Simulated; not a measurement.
YbAs:

```xyz
2
Lattice="0.0000 2.8490 2.8490 2.8490 0.0000 2.8490 2.8490 2.8490 0.0000" Properties=species:S:1:pos:R:3 pbc="T T T"
Yb    0.0000    0.0000    0.0000
As    2.8490    2.8490    2.8490
```

```yaml
Program: an electronic-structure code
Task: relaxation of cell and atoms
Functional: HSE03
Potentials_or_basis: built-in PAW
Cutoff: "420 eV (not typed: the program's choice for these potentials)"
k_mesh: 4 × 4 × 4
Occupations: fermi-dirac, width 0.05 eV
Spin: collinear spin, ferromagnetic start
Starting_moments: "[1.0, 0.0] μB"
```

At the start: volume 23.12 Å³/atom.

Question: How do energy, volume and symmetry change on relaxing?

Answer: It ends after 5 steps and the volume is 25.42 Å³/atom (+9.9 %); space group Fm-3m (No. 225, to 0.05 Å); moment 0.10 μB per cell.

The path:
```csv
step,energy change (eV),largest force (eV/Å),volume (Å³)
1,0.0000,0.0000,46.25
2,-0.0612,0.0000,53.35
3,-0.0791,0.0000,51.27
4,-0.0796,0.0000,50.85
5,-0.0814,0.0000,50.85
```

Final structure:
```
Yb As
1.0
     0.00000    2.94047    2.94047
     2.94047    0.00000    2.94047
     2.94047    2.94047    0.00000
Yb As
1 1
Direct
  0.00000 0.00000 0.00000
  0.50000 0.50000 0.50000
```

Caveat: the k mesh is coarse (spacing up to 0.48 Å⁻¹), so the values aren't converged, least of all with exact exchange; the magnetic or orbital state may not be the lowest; the plane-wave basis is chosen anew once the cell has moved, so the energies of steps on either side of that aren't comparable; the PAW data sets come from PBE, with cores solved anew for the run's functional, which leaves a small shift of forces and pressure; the starting moments weren't kept.

The HSE03 cell relaxation behind this (2 atoms in its input) needed 2.1 min of wall time on 2 threads of Arm Neoverse V2, with a peak memory of 0.83 GiB. Launch command: `dft run input.yaml --threads 2 --pin off --max-ram 5632MiB --backend cpu --events-out ev --progress --plain --runs-dir out`. The host was shared, and the program was a development build.
